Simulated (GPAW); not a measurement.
Runs of GPAW 26.7.0 on NbRu. The structure is cubic, space group Pm-3m (No. 221). Conventional cell: a = 3.184 Å, b = 3.184 Å, c = 3.184 Å, α = 90.00°, β = 90.00°, γ = 90.00°. Around Ru (site symmetry m-3m) lie 8 Nb at 2.76 Å. Around Nb (site symmetry m-3m) lie 8 Ru at 2.76 Å. 

```csv
level,gap on the mesh (eV),pressure (GPa),relaxed volume (Å³/atom)
PBEsol,none,0.0,(b)
PBEsol+D4,none,0.0,15.29
PBEsol+D3(BJ)+ATM,none,0.0,(a)
PBEsol+D3(BJ),none,0.0,15.00
PBEsol+D3,none,0.0,15.07
```

Alike in all rows: task relaxation of cell and atoms; potentials or basis PAW data sets generated in the run's folder for this functional, pw; no spin polarisation; cell relaxed; k mesh 8 × 8 × 8; cutoff (eV) 600; smearing fermi-dirac 0.05 eV.

Fill in the values left out.

(a) 15.10; (b) 15.43.

Caveats: the real-space grid changes only in steps as the cell moves; pairwise dispersion overbinds metals, which lowers pressure and volume (some runs).

A k mesh can miss the band edges, and the runs leave out spin-orbit coupling on Nb, Ru.

A gap of «none» marks a metal or a gap under the smearing width.

Runs at the PBE level aren't shown here.

Cost: 5 timed runs behind this (inputs of 2 atoms) needed 81 to 83 s of wall time each (median 82 s), on one thread of Arm Neoverse V1. Among them: PBEsol cell relaxation, 81 s; PBEsol+D4 cell relaxation, 83 s. The times give a sense of scale, and aren't a controlled comparison. The hosts were shared, so the times are rough.
